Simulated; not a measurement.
## ZnS (Wurtzite-2H): the effect of functional

Crystal: ZnS (Wurtzite-2H).

```
Zn S
1.0
     3.73320    0.00000    0.00000
    -1.86660    3.23305    0.00000
     0.00000    0.00000    6.10674
Zn S
2 2
Direct
  0.66667 0.33333 0.50000
  0.33333 0.66667 0.00000
  0.66667 0.33333 0.88500
  0.33333 0.66667 0.38500
```

The cell isn't the ideal one: volume scaled by 0.94.

Alike in all runs:

```yaml
Program: an electronic-structure code
Task: single point
Potentials_or_basis: all-electron LAPW, scalar-relativistic
Basis_error_allowed: 0.002 eV/atom
k_mesh: 8 × 8 × 5
Occupations: fermi-dirac, width 0.05 eV
Spin: no spin polarisation
```

```csv
functional,cutoff,gap on the mesh (eV),pressure (GPa),largest force (eV/Å)
LDA,279 eV (chosen from the basis error),?,?,?
PBEsol,279 eV (chosen from the basis error),2.40,3.9,0.39
r2SCAN,278 eV (chosen from the basis error),3.13,5.7,0.40
```

Question: What does the run with functional LDA give?

Answer: gap on the mesh 2.29 eV; pressure 1.0 GPa; largest force 0.37 eV/Å.

Wall time of the runs with 4 atoms in the input: PBEsol single point, 21 s; LDA single point, 23 s; r2SCAN single point, 26 s. They ran on 2 threads of Arm Neoverse V2. This isn't a like-for-like benchmark. The hosts were shared, so the times are rough. The program was a development build.
